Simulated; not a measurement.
Geometry optimisation: input, command and trajectory.

```yaml
crystal:
  lattice:
    - [0.0, 3.1830185852, 3.1830185852]
    - [3.1830185852, 0.0, 3.1830185852]
    - [3.1830185852, 3.1830185852, 0.0]
  atoms:
    - { symbol: Ba, position: [0.0, 0.0, 0.0] }
    - { symbol: H, position: [0.25, 0.25, 0.25] }
    - { symbol: H, position: [0.75, 0.75, 0.75] }
basis:
  ecutwfc: 420
kpoints:
  mp_grid: { grid: [6, 6, 6] }
hamiltonian:
  xc: pbe
scf:
  occupations: { method: gaussian, width: 0.02 }
output:
  forces: true
  stress: true
  eigenvalues: true
relax:
  adjacent_minimum: "off"
  f_tol: 0.025
  max_steps: 70
  cell: { stress_tol: 0.12 }
```

```bash
dft run input.yaml --threads 2 --pin off --max-ram 5120MiB --backend cpu --events-out ev --progress --plain --runs-dir out
```

Level of theory: DFT PBE, scalar-relativistic, plane waves, PAW.

Of 3 frames 3 are shown, positions in Å and forces in eV/Å; the SCF threshold varies from step to step. Steps run on the plane waves of an earlier cell, with a Pulay correction in the pressure. The basis is chosen afresh for the last frame, the zero of the energies, and can be on the way; energy and pressure step there, also at an unchanged geometry.

```xyz
3
Lattice="0.0000 3.1830 3.1830 3.1830 0.0000 3.1830 3.1830 3.1830 0.0000" Properties=species:S:1:pos:R:3:forces:R:3 pbc="T T T" step=1 free_energy_over_end_meV_per_atom=0.48 pressure_GPa=-0.45
Ba    0.0000    0.0000    0.0000    0.0000    0.0000    0.0000
H     1.5915    1.5915    1.5915    0.0000    0.0000    0.0000
H     4.7745    4.7745    4.7745    0.0000    0.0000    0.0000
3
Lattice="0.0000 3.1614 3.1614 3.1614 0.0000 3.1614 3.1614 3.1614 0.0000" Properties=species:S:1:pos:R:3:forces:R:3 pbc="T T T" step=2 free_energy_over_end_meV_per_atom=-0.14 pressure_GPa=0.11
Ba    0.0000    0.0000    0.0000    0.0000    0.0000    0.0000
H     1.5807    1.5807    1.5807    0.0000    0.0000    0.0000
H     4.7422    4.7422    4.7422    0.0000    0.0000    0.0000
3
Lattice="0.0000 3.1614 3.1614 3.1614 0.0000 3.1614 3.1614 3.1614 0.0000" Properties=species:S:1:pos:R:3:forces:R:3 pbc="T T T" step=3 free_energy_over_end_meV_per_atom=0.00 pressure_GPa=0.11
Ba    0.0000    0.0000    0.0000    0.0000    0.0000    0.0000
H     1.5807    1.5807    1.5807    0.0000    0.0000    0.0000
H     4.7422    4.7422    4.7422    0.0000    0.0000    0.0000
```

Time: 1.6 s on 2 threads of Arm Neoverse V2 (shared host), peak memory 0.31 GiB.